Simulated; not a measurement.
## Two inputs for WO3

This input was run with an electronic-structure code:

```yaml
crystal:
  lattice:
    - [7.298, 0.0, 0.0]
    - [-3.649, 6.3202533968, 0.0]
    - [0.0, 0.0, 3.899]
  atoms:
    - { symbol: W, position: [0.5, 0.0, 0.0] }
    - { symbol: W, position: [0.5, 0.5, 0.0] }
    - { symbol: W, position: [0.0, 0.5, 0.0] }
    - { symbol: O, position: [0.5, 0.0, 0.5] }
    - { symbol: O, position: [0.5, 0.5, 0.5] }
    - { symbol: O, position: [0.0, 0.5, 0.5] }
    - { symbol: O, position: [0.2115686291, 0.4231372582, 0.0] }
    - { symbol: O, position: [0.7884313709, 0.2115686291, 0.0] }
    - { symbol: O, position: [0.5768627418, 0.7884313709, 0.0] }
    - { symbol: O, position: [0.7884313709, 0.5768627418, 0.0] }
    - { symbol: O, position: [0.2115686291, 0.7884313709, 0.0] }
    - { symbol: O, position: [0.4231372582, 0.2115686291, 0.0] }
kpoints:
  mp_grid: { grid: [2, 2, 2] }
scf:
  occupations: { method: tetrahedron_uncorrected }
hamiltonian:
  xc: pbe
  pseudopotentials: { kind: paw, frozen_core: stored }
  dispersion: d3bjatm
output:
  forces: true
  stress: true
  populations: true
  efg: { quadrupole_moments_barn: { O: -0.02558 } }
```

It converged. Of its output the block on the nuclei alone is shown, without the SCF iterations, energies, forces and stress (one atom of each set):

```
--- PAW observables at the nuclei: V_zz in 10²¹ V/m², potentials from the cell's mean, atoms counted from 1 ---
  atom   1  W  V_zz =    -8.059921   η = 0.9120   by run symmetry: allowed
            electrostatic potential = -14798.061113 V   contact ρ = none
  atom   4  O  V_zz =    +2.333607   η = 0.0692   by run symmetry: allowed   C_q = -1.4434 MHz
            electrostatic potential = -622.432426 V   contact ρ = none
  atom   7  O  V_zz =    +1.719107   η = 0.0069   by run symmetry: allowed   C_q = -1.0633 MHz
            electrostatic potential = -621.799023 V   contact ρ = none
```

(1) Can these gradients be trusted, and how do they compare with a run on standard settings?

## Answers

(1) Not as converged values. Against the standard input the change is `hamiltonian.dispersion`: not typed → d3bjatm; `scf.occupations.width`: 0.02 → not typed; `scf.occupations.method`: fermi_dirac → tetrahedron_uncorrected; `kpoints.mp_grid.grid`: [3, 3, 5] → [2, 2, 2]. A site carries the number of its first atom; V_zz in 10²¹ V/m².

```csv
site,atom,V_zz standard,η standard,V_zz here,η here
W,1,18.75,0.46,-8.06,0.91
O4,4,4.58,0.02,2.33,0.07
O7,7,2.10,0.16,1.72,0.01
```

The largest change of V_zz along a kept axis is on O4, from 4.58 to 2.33. The whole tensor moves most on W, by 11.04 along its most changed direction. In per cent, |V_zz| changes by -49 to -18 on O (all sites that start above 0.5, bar those whose gradient vanishes or changes sign or whose main axis turns by over 40°). Where |V_zz| stays above 0.1 and the axes keep their order, η moves most on O7, from 0.16 to 0.01. On W the largest principal value lies along another axis in the second run, so the two V_zz can't be compared directly. The dispersion term itself leaves the density as it is. New warnings: band table not solved further. In the changed run the k-mesh is coarser than the standard one, so its values aren't converged ones.

On the reference run: At this cell the PBE pressure is 3.0 GPa (principal stresses up to 9 GPa in size), so it isn't the equilibrium cell of PBE. Without spin–orbit coupling the gradients at and beside W can be off by some per cent, at some sites by more.

Of two timed runs behind this (inputs of 12 atoms), the shorter took 4.6 s of wall time and the longer 12 s, on one thread of Intel Xeon Platinum 8375C (Ice Lake). Launch command: `dft run input.yaml --threads 1 --pin off --max-ram 3072MiB --backend cpu --events-out ev --progress --plain --runs-dir out`. The hosts were shared, so the times are rough. The program was a development build.
